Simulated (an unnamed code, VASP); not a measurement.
BaO: VASP beside the unnamed code

File POSCAR:

```
BaO
1.0
    3.8186334614      0.0000000000      0.0000000000
   -1.9093167307      3.3070335853      0.0000000000
    0.0000000000      0.0000000000      6.6541991900
Ba O
2 2
Direct
    0.6666666667      0.3333333333      0.7500000000
    0.3333333333      0.6666666667      0.2500000000
    0.0000000000      0.0000000000      0.0000000000
    0.0000000000      0.0000000000      0.5000000000
```

Contents of INCAR.step1:

```
ALGO     = Normal         # electronic algorithm
EDIFF    = 1E-5           # SCF threshold, eV
ENCUT    = 520            # plane-wave cutoff, eV
GGA      = PE             # functional
ISIF     = 2              # what is computed and relaxed
ISMEAR   = -1             # smearing method
LASPH    = T              # aspherical terms in the spheres
LCHARG   = F              # write CHGCAR
LREAL    = F              # projectors in reciprocal space
LWAVE    = T              # write WAVECAR
NELM     = 100            # most SCF steps
PREC     = Accurate       # precision mode
SIGMA    = 0.05           # smearing width, eV
```

INCAR.step2

```
AEXX     = 0.25           # exact-exchange fraction
ALGO     = Normal         # electronic algorithm
EDIFF    = 1E-6           # SCF threshold, eV
ENCUT    = 520            # plane-wave cutoff, eV
GGA      = PE             # functional
HFSCREEN = 0.15           # screening, 1/A
ISIF     = 2              # what is computed and relaxed
ISMEAR   = -1             # smearing method
ISTART   = 1            
LASPH    = T              # aspherical terms in the spheres
LCHARG   = F              # write CHGCAR
LHFCALC  = T              # exact exchange
LREAL    = F              # projectors in reciprocal space
LWAVE    = F              # write WAVECAR
NELM     = 100            # most SCF steps
PREC     = Accurate       # precision mode
PRECFOCK = Fast         
SIGMA    = 0.05           # smearing width, eV
```

KPOINTS

```
k-points
0
Gamma
  4 4 2
```

File input.yaml:

```yaml
crystal:
  lattice:
    - [3.8186334614, 0.0, 0.0]
    - [-1.9093167307, 3.3070335853, 0.0]
    - [0.0, 0.0, 6.65419919]
  atoms:
    - { symbol: Ba, position: [0.6666666667, 0.3333333333, 0.75] }
    - { symbol: Ba, position: [0.3333333333, 0.6666666667, 0.25] }
    - { symbol: O, position: [0.0, 0.0, 0.0] }
    - { symbol: O, position: [0.0, 0.0, 0.5] }
hamiltonian:
  xc:
    exchange: pbe
    correlation: pbe
    exx: { coeff: 0.25, omega: 0.15 }
  pseudopotentials: { kind: paw }
kpoints:
  mp_grid: { grid: [4, 4, 2] }
scf:
  occupations: { method: fermi_dirac, width: 0.05 }
output:
  forces: true
  stress: true
  eigenvalues: true
```

The cell comes from a database or a generator and needn't be the stable form of this composition.

Alike in both runs: task single point; functional HSE(alpha, omega); k mesh 4 × 4 × 2; occupations fermi-dirac, width 0.05 eV; no spin polarisation.

|  | VASP | unnamed code |
| --- | --- | --- |
| version | VASP 6.6.1 | unnamed code |
| potentials or method | VASP PAW PBE potentials, release 64 (Ba_sv, O) | unnamed-code PAW |
| plane-wave cutoff (eV) | 520 | 420 |
| valence electrons in the cell | 32 | 32 |

The unnamed code gave:

* gap on the k mesh at the Fermi level (eV): 3.96
* least direct gap on the mesh (eV): 4.02
* pressure (GPa): -2.0
* largest component of the traceless stress (GPa): 0.05

Q: What did VASP give for the same quantities?

A: gap on the k mesh at the Fermi level (eV): 3.84; least direct gap on the mesh (eV): 3.92; pressure (GPa): -0.4; largest component of the traceless stress (GPa): 0.10.

Caveats: the k mesh is coarse (spacing up to 0.47 Å⁻¹), so the values aren't converged, least of all with exact exchange; spin-orbit coupling is left out, which moves the levels of the heavy elements; the PAW data sets were made with another functional, which shifts forces and pressure a little (VASP); the PAW data sets come from PBE, with cores solved anew for the run's functional, which leaves a small shift of forces and pressure (unnamed code); the thresholds are loose for stress (unnamed code). A k mesh can miss the band edges.

Run times:

- unnamed code: 10 s of wall time on 1 NVIDIA H100 GPU, with 2 threads of an AMD EPYC 7R13 (Zen 3).

Each run was timed once on a shared host, so it is rough. A run may also have computed things that aren't shown. The unnamed code was a development build. These times show the scale of the cost.
